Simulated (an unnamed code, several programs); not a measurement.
A 5-atom cell of In2Te3 (Imm2) from a materials database, relaxed with r2SCAN in the unnamed code (plane waves, PAW): the symmetry is Imm2 (No. 44, orthorhombic); conventional cell a = 4.420 Å, b = 13.323 Å, c = 6.348 Å, 37.38 Å³ an atom. Around In lie 4 Te at 2.74–2.86 Å; around Te lie 3 In at 2.84–2.86 Å; around Te lie 2 In at 2.74 Å. The cell was then scaled with its shape and fractional coordinates held, which makes it stiffer than a relaxed compression. No spin polarisation and no zero-point or thermal motion.

```
V (Å³/atom)  E (meV/atom)
     35.139         18.73
     37.382          0.00
     38.503          4.02
     39.625         15.11
```

(1) Pass a cubic E = c₀ + c₁u + c₂u² + c₃u³, with u = V − 37.662 Å³, through these points.

(2) Where is the minimum, and what bulk modulus follows?

(3) Predict the energy and the pressure at the withheld volume, 36.260 Å³.

Answers

(1) c₀ = 0.27, c₁ = +1.868, c₂ = 3.224, c₃ = -0.1651 (meV and Å³).

(2) dE/du = 0 at u = -0.283, so V₀ = 37.38 Å³. B = V₀ d²E/dV² = 37.38 × (2c₂ + 6c₃u) = 37.38 × 6.730 = 252 meV/Å³, and 1 meV/Å³ is 0.16022 GPa: 40 GPa. A third-order Birch-Murnaghan fit to all five points gives 37.37 Å³ and 40 GPa.

(3) With u = -1.402: E ≈ 4.44 meV and P = −dE/dV ≈ +1.31 GPa. The run gives 4.38 meV and, from its stress, +1.30 GPa.

Run times: 5 of the runs behind this (r2SCAN single point; inputs of 5 atoms) took 38 to 44 s of wall time each (median 41 s), on 2 threads of Arm Neoverse V2. Launch command: `dft run input.yaml --threads 2 --pin off --max-ram 3686MiB --backend cpu --events-out ev --progress --plain --runs-dir out`. The hosts were shared with other jobs. The unnamed code was a development build.
